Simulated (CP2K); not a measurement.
TaRu under changes of volume

One of the cells (16.185 Å³/atom); the others are scaled copies at fixed shape and fractional positions:

```
CELL_PARAMETERS angstrom
3.18700 0.00000 0.00000
0.00000 3.18700 0.00000
0.00000 0.00000 3.18700
ATOMIC_POSITIONS crystal
Ta 0.50000 0.50000 0.50000
Ru 0.00000 0.00000 0.00000
```

| Quantity | Value |
| --- | --- |
| Program | CP2K 2026.2 |
| Functional | PBEsol |
| Potentials or basis | POTENTIAL_UZH Ta GTH-PBE-q13, Ru GTH-PBE-q16; TZVP-MOLOPT-PBE-GTH basis |
| Density cutoff | 6123 eV |
| k mesh | 8 × 8 × 8 |
| Occupations | fermi-dirac, width 0.05 eV |
| Spin | no spin polarisation |

```tsv
volume (Å³/atom)	energy over the lowest point (meV/atom)	pressure (GPa)
15.214	5.84	6.0
15.538	0.00	0.1
15.861	5.63	-5.3
16.185	21.50	-10.1
16.509	46.53	-14.4
16.833	79.73	-18.2
17.156	?	?
```

**Question.** What does the run at 17.156 Å³/atom give?

**Answer.** Energy over the lowest point 120.23 meV/atom; pressure -21.7 GPa.

Worked out: A Birch-Murnaghan fit of order 3 (a polynomial in V^(-2/3)) to the other rows has its minimum at 15.53 Å³/atom with B0 = V·E''(V) = 272 GPa and B' = 4.5. It gives 120.08 meV/atom at 17.156 Å³/atom, against the run's 120.23, and -dE/dV = -21.7 GPa, against -21.7.

Energies are extrapolated to zero smearing.

Caveats: the potentials were made for another functional, which shifts forces and pressure; the basis of atomic orbitals isn't converged, which shifts pressures, moduli and gaps.

Run times: 7 timed runs behind this (PBEsol single point; inputs of 2 atoms) needed 52 to 89 s of wall time each (median 58 s), on one thread of Arm Neoverse V1. Launch command: `OMP_NUM_THREADS=1 cp2k.psmp -i taru_eos.inp -o taru_eos.out`. The hosts were shared, so the times are rough.
